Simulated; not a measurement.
# SiC (F-43m): Zr in place of Si, part 2 of 2

Aim: put Zr in place of Si into a supercell of SiC (F-43m) with 54 atoms, relax the atoms and find what it costs and how the neighbours respond.

DFT PBE, scalar-relativistic, plane waves, PAW. Earlier steps stand in the parts before.

**3. More of the same log: Zr_Si, charge +0, atoms relaxed at the host's cell**

Output, continued:

```text
  atom  27  Si    -0.00222355    -0.00222355    -0.00222355
  atom  28  C      0.00426232    -0.00426232    -0.00426232
  atom  29  C     -0.00493858     0.00276404    -0.00493858
  atom  30  C     -0.00276404     0.00493858    -0.00493858
  atom  31  C     -0.00493858    -0.00493858     0.00276404
  atom  32  C      0.00000000    -0.00000000     0.00000000
  atom  33  C      0.00493858     0.00493858     0.00276404
  atom  34  C     -0.00276404    -0.00493858     0.00493858
  atom  35  C      0.00493858     0.00276404     0.00493858
  atom  36  C      0.00224563    -0.00224563    -0.00224563
  atom  37  C      0.01690234     0.00000000     0.00000000
  atom  38  C     -0.00493858     0.00493858    -0.00276404
  atom  39  C      0.00000000    -0.01690234    -0.00000000
  atom  40  C     -0.00493858    -0.00276404     0.00493858
  atom  41  C      0.00276404     0.00493858     0.00493858
  atom  42  C     -0.00224563     0.00224563    -0.00224563
  atom  43  C      0.00000000    -0.00000000    -0.01690234
  atom  44  C     -0.00224563    -0.00224563     0.00224563
  atom  45  C      0.00224563     0.00224563     0.00224563
  atom  46  C      0.00426232     0.00426232     0.00426232
  atom  47  C     -0.00426232    -0.00426232     0.00426232
  atom  48  C      0.00000000    -0.00000000     0.01690234
  atom  49  C     -0.00426232     0.00426232    -0.00426232
  atom  50  C      0.00276404    -0.00493858    -0.00493858
  atom  51  C      0.00493858    -0.00276404    -0.00493858
  atom  52  C      0.00000000     0.01690234    -0.00000000
  atom  53  C      0.00493858    -0.00493858    -0.00276404
  atom  54  C     -0.01690234    -0.00000000     0.00000000
  max |Σ_I F_I| component: 5.66e-16 eV/Å
--- Band table (eV) ---
  k-point 0: bands = ["-37.5527", "-15.8915", "-15.8915", "-15.8915", "-5.6279", "-3.6995", "-3.6995", "-3.6995", "-3.6553", "-3.5645", "-3.5645", "-3.5645", "-3.3352", "-2.9760", "-2.9760", "-2.8667", "-2.8667", "-2.8667", "-2.2601", "-1.1460", "-1.1460", "-1.1396", "-1.1396", "-1.1396", "-1.1114", "-1.1114", "-1.1114", "-0.8849", "-0.8849", "-0.8849", "-0.6052", "2.4649", "2.4649", "2.4649", "2.5767", "2.5767", "2.5767", "2.5956", "2.5956", "2.7161", "2.7161", "2.7161", "3.2049", "3.3702", "3.3702", "3.3702", "3.4020", "3.5712", "3.5712", "3.5712", "3.8900", "3.8900", "3.9156", "4.0274", "4.0274", "4.0274", "4.0338", "4.0338", "4.0338", "4.3085", "4.4021", "4.4021", "4.4021", "4.5115", "4.5115", "4.8873", "4.8873", "4.8873", "6.8860", "6.8860", "6.8860", "6.9598", "6.9598", "6.9598", "7.0425", "7.0425", "7.0425", "7.2122", "7.2122", "7.2122", "7.3585", "7.3585", "7.3821", "7.3821", "7.3821", "7.4290", "7.4581", "7.4944", "7.4944", "7.4944", "8.0326", "8.0326", "8.0326", "8.6318", "8.6318", "8.6512", "8.6512", "8.6512", "8.7230", "8.7230", "8.7230", "8.7580", "8.7580", "8.7971", "8.7971", "8.7971", "9.1175", "9.1175", "9.1175", "9.5375", "9.5375", "9.5375", "12.1437", "12.1437", "12.2113", "12.4476", "12.4476", "12.4547", "12.4547", "12.4547", "13.1619", "13.1619", "13.1619", "13.3774", "13.3774", "13.3774", "13.3981", "13.3981", "13.3981", "13.7068", "13.9548", "13.9548", "14.6540", "14.6540", "14.6540", "14.9405", "14.9542", "14.9542", "14.9542", "15.0755", "15.2740", "15.2740", "15.2740", "15.5448", "15.8866", "15.8866", "16.8622", "16.8622", "16.8622", "17.1147", "17.1147", "17.1147", "17.1410", "17.1410", "17.1632", "17.1632", "17.1632", "17.1706", "17.1706", "17.1706", "17.2633", "17.2633", "17.2633", "17.8808", "18.2265", "18.2265"]
  k-point 1: bands = ["-37.5527", "-15.8915", "-15.8915", "-15.8915", "-5.1467", "-5.0440", "-3.8041", "-3.8041", "-3.7828", "-3.7215", "-3.7215", "-3.4400", "-2.6296", "-2.6296", "-2.5282", "-2.5282", "-2.5166", "-2.2686", "-2.0370", "-1.4315", "-1.4315", "-1.3679", "-1.3679", "-1.3156", "-1.1143", "-1.1143", "-1.0941", "-1.0780", "-0.9354", "-0.9354", "-0.6465", "1.2918", "2.1649", "2.2536", "2.2536", "2.3534", "2.3534", "2.5052", "2.6464", "2.6464", "2.6589", "2.7219", "2.7219", "2.7425", "2.7752", "2.7752", "2.8567", "3.0212", "3.0212", "4.2226", "4.7351", "4.7351", "4.8398", "4.8455", "4.8455", "4.8683", "4.8999", "4.9172", "4.9172", "5.0657", "5.0657", "5.2172", "5.2400", "5.2400", "5.4376", "5.5869", "5.5869", "6.0256", "6.2824", "6.2824", "6.4124", "6.4124", "6.4582", "6.4714", "6.4829", "6.4829", "6.5537", "6.5537", "6.7972", "6.8179", "6.8179", "6.8970", "7.0353", "7.0853", "7.1611", "7.1611", "7.3664", "7.6602", "7.7276", "7.7276", "7.7756", "7.7756", "7.8102", "7.8102", "7.8433", "7.8970", "8.0457", "8.1775", "8.1775", "8.3944", "8.3944", "8.4220", "8.4918", "8.4948", "8.4948", "9.0107", "9.0107", "9.1670", "9.1670", "9.2667", "9.4630", "9.4630", "12.0059", "12.2465", "12.2465", "12.3363", "12.3363", "12.3483", "13.1794", "13.1794", "13.9751", "13.9800", "13.9800", "14.4193", "14.4701", "14.4701", "14.6779", "14.7052", "14.7052", "14.7365", "14.7662", "14.7662", "14.9593", "15.1643", "15.1643", "15.2081", "15.2393", "15.2393", "15.3047", "15.6616", "15.7468", "15.8630", "15.8630", "15.9229", "16.2295", "16.2295", "16.3882", "16.7054", "16.7054", "16.9898", "16.9898", "17.0428", "17.1153", "17.1153", "17.1306", "17.1984", "17.1984", "17.2461", "17.2874", "17.2874", "17.2938", "17.3457", "17.3457", "17.4025", "17.4025", "17.5747"]
  k-point 2: bands = ["-37.5527", "-15.8915", "-15.8915", "-15.8915", "-4.9729", "-4.8735", "-4.3233", "-4.2621", "-4.2621", "-3.9819", "-2.4375", "-2.4128", "-2.4128", "-2.3736", "-2.3333", "-2.2628", "-2.2628", "-2.2318", "-2.0537", "-2.0484", "-2.0484", "-2.0361", "-1.9441", "-1.9441", "-1.7889", "-1.1601", "-0.6753", "-0.5730", "-0.4745", "-0.4419", "-0.4419", "1.8416", "1.8530", "1.8530", "1.8680", "1.8734", "2.0279", "2.0701", "2.1383", "2.1383", "2.2646", "2.3227", "2.3227", "3.1472", "3.6035", "3.6035", "3.6118", "3.6220", "3.6258", "3.8804", "3.8804", "4.7158", "5.1343", "5.1358", "5.1358", "5.1384", "5.1486", "5.3506", "5.3506", "5.3581", "5.4672", "5.4672", "5.4781", "5.5117", "5.6231", "5.6427", "5.6427", "5.6540", "5.7576", "5.7576", "6.0944", "6.2843", "6.4729", "6.4729", "6.7202", "6.7773", "6.7773", "6.8342", "6.8508", "6.8508", "6.9736", "7.0499", "7.1476", "7.1716", "7.1780", "7.1780", "7.2008", "7.2038", "7.2065", "7.2065", "7.4968", "7.4968", "7.6858", "7.7125", "7.7304", "7.7941", "7.8292", "7.8292", "7.8501", "7.8696", "8.0976", "8.3016", "8.3016", "8.3944", "8.3944", "9.0217", "9.0217", "9.0607", "9.1626", "9.2314", "9.5638", "9.5638", "10.9758", "12.8200", "13.0268", "13.0443", "13.0443", "13.3505", "13.6893", "14.0230", "14.0230", "14.0371", "14.1051", "14.3275", "14.3275", "14.3552", "14.3910", "14.4131", "14.4343", "14.4343", "14.4347", "14.5483", "14.6282", "14.6282", "14.6336", "15.0368", "15.3248", "15.6489", "16.2373", "16.3493", "16.3493", "16.5341", "16.6245", "16.6245", "16.7355", "16.7875", "16.8201", "16.8201", "16.9187", "16.9209", "17.1141", "17.1362", "17.1362", "17.2014", "17.2279", "17.2279", "17.2434", "17.2606", "17.2628", "17.2628", "17.3156", "17.3711", "17.4711", "17.4711", "17.5064", "17.6707"]
--- Relaxed structure (5 steps of the walk, 5 accepted, 0 SCFs on fresh bases) ---
  F+E_penalty+E_count = -27498.78370075 eV   max|allowed force component| = 1.690e-2 eV/Å
  atoms:
    - { symbol: Zr, position: [0.08333333333333336, 0.08333333333333336, 0.08333333333333336] }
    - { symbol: Si, position: [0.08281094298346706, 0.08281094298346706, 0.4202464548145095] }
    - { symbol: Si, position: [0.08281094298346706, 0.08281094298346706, 0.7474649925518899] }
    - { symbol: Si, position: [0.08281094298346706, 0.4202464548145095, 0.08281094298346708] }
    - { symbol: Si, position: [0.08332007082592213, 0.41667108750247034, 0.4166710875024703] }
    - { symbol: Si, position: [0.08281094298346714, 0.4202464548145094, 0.7474649925518899] }
    - { symbol: Si, position: [0.08281094298346708, 0.7474649925518899, 0.08281094298346708] }
    - { symbol: Si, position: [0.08281094298346714, 0.7474649925518898, 0.42024645481450934] }
    - { symbol: Si, position: [0.08315946190050283, 0.7500579571442768, 0.7500579571442767] }
    - { symbol: Si, position: [0.4202464548145095, 0.08281094298346706, 0.08281094298346708] }
    - { symbol: Si, position: [0.41667108750247034, 0.08332007082592213, 0.4166710875024703] }
    - { symbol: Si, position: [0.4202464548145094, 0.08281094298346714, 0.7474649925518899] }
    - { symbol: Si, position: [0.41667108750247034, 0.41667108750247034, 0.08332007082592213] }
    - { symbol: Si, position: [0.41667108750247034, 0.41667108750247034, 0.41667108750247034] }
    - { symbol: Si, position: [0.416661561967506, 0.416661561967506, 0.7500051046991607] }
    - { symbol: Si, position: [0.4202464548145094, 0.7474649925518898, 0.08281094298346714] }
    - { symbol: Si, position: [0.416661561967506, 0.7500051046991607, 0.4166615619675059] }
    - { symbol: Si, position: [0.41666156196750603, 0.7500051046991607, 0.7500051046991608] }
    - { symbol: Si, position: [0.7474649925518899, 0.08281094298346708, 0.08281094298346708] }
    - { symbol: Si, position: [0.7474649925518898, 0.08281094298346714, 0.42024645481450934] }
    - { symbol: Si, position: [0.7500579571442768, 0.08315946190050283, 0.7500579571442767] }
    - { symbol: Si, position: [0.7474649925518898, 0.4202464548145094, 0.08281094298346714] }
    - { symbol: Si, position: [0.7500051046991607, 0.416661561967506, 0.4166615619675059] }
    - { symbol: Si, position: [0.7500051046991607, 0.41666156196750603, 0.7500051046991608] }
    - { symbol: Si, position: [0.7500579571442768, 0.7500579571442768, 0.08315946190050283] }
    - { symbol: Si, position: [0.7500051046991607, 0.7500051046991607, 0.41666156196750603] }
    - { symbol: Si, position: [0.7500579571442768, 0.7500579571442768, 0.7500579571442768] }
    - { symbol: C, position: [0.3598373508175741, -0.008834672494746898, -0.008834672494746898] }
    - { symbol: C, position: [0.33322154609895466, 0.0001113749493433791, 0.33322154609895466] }
    - { symbol: C, position: [0.3332215460989547, 0.00011137494934332359, 0.6667788661860807] }
    - { symbol: C, position: [0.33322154609895466, 0.33322154609895466, 0.0001113749493433791] }
    - { symbol: C, position: [0.3333333333333333, 0.3333333333333333, 0.3333333333333333] }
    - { symbol: C, position: [0.33322154609895466, 0.33322154609895466, 0.6667788661860807] }
    - { symbol: C, position: [0.3332215460989547, 0.6667788661860807, 0.00011137494934332359] }
    - { symbol: C, position: [0.33322154609895466, 0.6667788661860807, 0.3332215460989547] }
    - { symbol: C, position: [0.33327682768667277, 0.6666855018822202, 0.6666855018822202] }
    - { symbol: C, position: [0.6666361065768129, 3.056008985363734e-5, 3.056008985363734e-5] }
    - { symbol: C, position: [0.6667788661860807, 0.00011137494934332359, 0.3332215460989547] }
    - { symbol: C, position: [0.666636106576813, 3.056008985358183e-5, 0.6666361065768132] }
    - { symbol: C, position: [0.6667788661860807, 0.3332215460989547, 0.00011137494934332359] }
    - { symbol: C, position: [0.6667788661860807, 0.33322154609895466, 0.3332215460989547] }
    - { symbol: C, position: [0.6666855018822202, 0.33327682768667277, 0.6666855018822202] }
    - { symbol: C, position: [0.666636106576813, 0.666636106576813, 3.056008985358183e-5] }
    - { symbol: C, position: [0.6666855018822202, 0.6666855018822202, 0.33327682768667277] }
    - { symbol: C, position: [0.6666855018822202, 0.6666855018822202, 0.6666855018822202] }
    - { symbol: C, position: [-0.008834672494746888, -0.008834672494746884, -0.00883467249474689] }
    - { symbol: C, position: [-0.008834672494746886, -0.008834672494746886, 0.3598373508175741] }
    - { symbol: C, position: [3.056008985365336e-5, 3.056008985365336e-5, 0.6666361065768129] }
    - { symbol: C, position: [-0.008834672494746898, 0.3598373508175741, -0.008834672494746898] }
    - { symbol: C, position: [0.0001113749493433791, 0.33322154609895466, 0.33322154609895466] }
    - { symbol: C, position: [0.00011137494934332359, 0.3332215460989547, 0.6667788661860807] }
    - { symbol: C, position: [3.056008985363734e-5, 0.6666361065768129, 3.056008985363734e-5] }
    - { symbol: C, position: [0.00011137494934332359, 0.6667788661860807, 0.3332215460989547] }
    - { symbol: C, position: [3.056008985358183e-5, 0.666636106576813, 0.6666361065768132] }
```

It took 18 s on 8 threads of Arm Neoverse V2, shared host; peak memory 1.8 GiB.

Relaxation path:

```csv
step,energy from step 1 (eV/cell),largest force component (eV/Å)
1,0.0000,4.0423
2,-2.4401,0.6018
3,-2.5846,0.1577
4,-2.5923,0.0168
5,-2.5923,0.0169
```

Step 1 is the start. Step 5 solves the same geometry again.

The largest move, 0.20 Å, is shared by several atoms, C46 among them.

It ends with free energy -27498.784 eV, gap on the mesh 1.41 eV.

Density in a lattice plane of the grid's cell (edges 9.29 and 9.29 Å, at 0.083 of the third edge), which holds Zr and Si.

Ten even steps from ' ' (0.07 e/Å³) to '@' (4.17 e/Å³):
```
....          ......        ....::..        ....
....            ....          ......          ..
....            ......          ....            
                                                
                                                
....    ............    ............    ........
::..      ....::::..      ....::::..      ....::
::..          ......          ..::..          ..
....            ....            ....            
  ..              ..              ..            
                                                
..      ....  ....        ..  ....      ........
....    ............    ............      ......
....        ..::::..        ..::::..        ....
....          ......          ......          ..
..::..          ....            ....            
++%%##::                                      ..
++@@%%@@::                                      
..**@@@@++..  ....      ..........      ......  
....==**--............    ....::....    ........
```
Columns run along the first of these edges and rows up along the second, over one cell in 24 and 20 even steps from the bottom left corner. Atoms in the plane (fractional): Zr at (0.08, 0.08), Si at (0.08, 0.42), Si at (0.08, 0.75), Si at (0.42, 0.08), Si at (0.42, 0.42), Si at (0.42, 0.75), Si at (0.75, 0.08), Si at (0.75, 0.42), Si at (0.75, 0.75).

ELF in the same plane.

Ten even steps from '0' (0.06) to '9' (0.88):
```
872221687874368878734787
996100489874115899720268
997300158984101599830026
222232232222322322223223
614177676231676762417767
982189889821798898218988
898369978973699789735997
887325788873257888732578
997300489973004899720038
676410146863101467631013
211144442111444421115555
933279788432787884217878
994179989941799899517987
887348877884488778744888
665313689863136898631356
332000279983002799730001
989700134543211345432004
861861464121565641215532
374672689621798896117985
727973688972699799627988
```
Columns run along the first of these edges and rows up along the second, over one cell in 24 and 20 even steps from the bottom left corner. Atoms in the plane (fractional): Zr at (0.08, 0.08), Si at (0.08, 0.42), Si at (0.08, 0.75), Si at (0.42, 0.08), Si at (0.42, 0.42), Si at (0.42, 0.75), Si at (0.75, 0.08), Si at (0.75, 0.42), Si at (0.75, 0.75).

Both are smooth fields of the valence electrons: close to the nuclei they are not physical.

Maxima of ELF outside the ion cores: 0.93 on the C–Si line, 0.9 Å from C; 0.84 on the C–Zr line, 0.7 Å from C.

**4. The neighbours**

| state | neighbours of the first change (round the atom where it ends) | largest move from the ideal sites (Å) | cell moment (μB) | gap on the mesh (eV) |
| --- | --- | --- | --- | --- |
| ideal sites | 4 C at 1.90 Å |  | 0.00 |  |
| charge 0 | 4 C at 2.10 Å | 0.20 | 0.00 | 1.41 |

**5. Results**

What follows sums up all 2 parts.

| quantity | value |
| --- | --- |
| formation energy, neutral | 2.28 eV |
| largest move, neutral | 0.20 Å |

With atoms taken from and given to the elements' standard states, the neutral defect costs 2.28 eV; that is one limit of the chemical potentials, and it holds no correction for gases. In the neutral cell the 4 nearest neighbours move out by 0.20 Å on average. A cell of 54 atoms is small: the defect feels its images, and no test of size was made.
